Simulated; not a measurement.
# HfO2: a single-point run

Wanted: a converged single-point run for HfO2, and a check of what comes out. The structure is shown as the input types it.

Computed with an electronic-structure code (density functional or hybrid calculation with the settings of its input, plane waves (as first typed), unless a step's input says otherwise).

## (1) The starting structure

The structure is tetragonal, space group P4_2/mnm (No. 136). The conventional cell has a = 4.838 Å, b = 4.838 Å, c = 3.220 Å, α = 90.00°, β = 90.00°, γ = 90.00°. Around Hf (site symmetry mmm) lie 6 O at 2.09 Å. Around O (site symmetry m2m) lie 3 Hf at 2.09 Å.

Structure file:

```xyz
6
Lattice="4.8383 0.0000 0.0000 0.0000 4.8383 0.0000 0.0000 0.0000 3.2200" Properties=species:S:1:pos:R:3 pbc="T T T"
Hf    0.0000    0.0000    0.0000
Hf    2.4191    2.4191    1.6100
O     0.9432    3.8951    1.6100
O     1.4759    1.4759    0.0000
O     3.3624    3.3624    0.0000
O     3.8951    0.9432    1.6100
```

## (2) Running it

Contents of input.yaml:

```yaml
crystal:
  lattice:
    - [4.8382983968, 0.0, 0.0]
    - [0.0, 4.8382983968, 0.0]
    - [0.0, 0.0, 3.2199930757]
  atoms:
    - { symbol: Hf, position: [0.0, 0.0, 0.0] }
    - { symbol: Hf, position: [0.5, 0.5, 0.5] }
    - { symbol: O, position: [0.1949543471, 0.8050456529, 0.5] }
    - { symbol: O, position: [0.3050456529, 0.3050456529, 0.0] }
    - { symbol: O, position: [0.6949543471, 0.6949543471, 0.0] }
    - { symbol: O, position: [0.8050456529, 0.1949543471, 0.5] }
kpoints:
  mp_grid: { grid: [4, 4, 6] }
hamiltonian:
  xc: pbesol
scf:
  occupations: { method: fixed }
  n_extra_bands: 5
  convergence: { dr2_threshold: 1.0 }
  max_iter: 89
output:
  forces: true
  stress: true
  eigenvalues: true
```

Command:

```
$ dft run input.yaml --threads 4 --pin off --max-ram 4608MiB --backend cpu --events-out ev --progress --plain --runs-dir out
```

Q: Will this input give a usable result? If not, why, and what should change?

The run converged and reported no error, with warnings (force scf threshold loose, stress scf threshold loose). Its log warns: «scf.convergence.dr2_threshold = 1e0 eV is looser than this run's default, which is 1e-7 eV or tighter. The error in the forces grows as the threshold's square root ...»

The threshold asked is loose, but the program put off the close and ended at dr2 = 5.5e-7, so little accuracy was lost here.

The test: delete scf.convergence.dr2_threshold (the default then holds).

Timing: of two timed runs behind this (inputs of 6 atoms), the shorter took 2.7 s of wall time and the longer 3 s, on 4 threads of Arm Neoverse N1. Of these: PBEsol single point, 2.7 s. The hosts were shared with other jobs. The program was a development build.
